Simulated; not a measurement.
Input and command of a plane-wave DFT calculation:

```yaml
crystal:
  lattice:
    - [4.1173615394, 0.0, 0.0]
    - [-2.0586807697, 3.5657396897, 0.0]
    - [0.0, 0.0, 4.965658256]
  atoms:
    - { symbol: Ga, position: [0.0, 0.0, 0.0] }
    - { symbol: Ga, position: [0.3333333333, 0.6666666667, 0.6396796995] }
    - { symbol: Ga, position: [0.6666666667, 0.3333333333, 0.3603203005] }
    - { symbol: Ni, position: [0.3333333333, 0.6666666667, 0.1411496847] }
    - { symbol: Ni, position: [0.6666666667, 0.3333333333, 0.8588503153] }
basis:
  ecutwfc: 420
kpoints:
  mp_grid: { grid: [12, 12, 8] }
hamiltonian:
  xc: pbe
scf:
  occupations: { method: gaussian, width: 0.1 }
output:
  forces: true
  stress: true
  eigenvalues: true
relax:
  adjacent_minimum: "off"
  f_tol: 0.01
  max_steps: 30
  cell: { stress_tol: 0.1, fix: [volume] }
```

```bash
dft run input.yaml --threads 1 --pin off --max-ram 2560MiB --backend cpu --events-out ev --progress --plain --runs-dir out
```

Processor: Arm Neoverse V2, 1 thread, on a host shared with other jobs.

Question: Estimate time, memory and problem size.

Answer: About 79 s on 1 thread of Arm Neoverse V2, on a shared host, peak memory 0.58 GiB. It solves 45 bands at 131 k points (the mesh reduced by the symmetry that the task leaves, which can be less than the crystal's) with about 1397 plane waves, in 22 SCF iterations over 4 ionic steps.
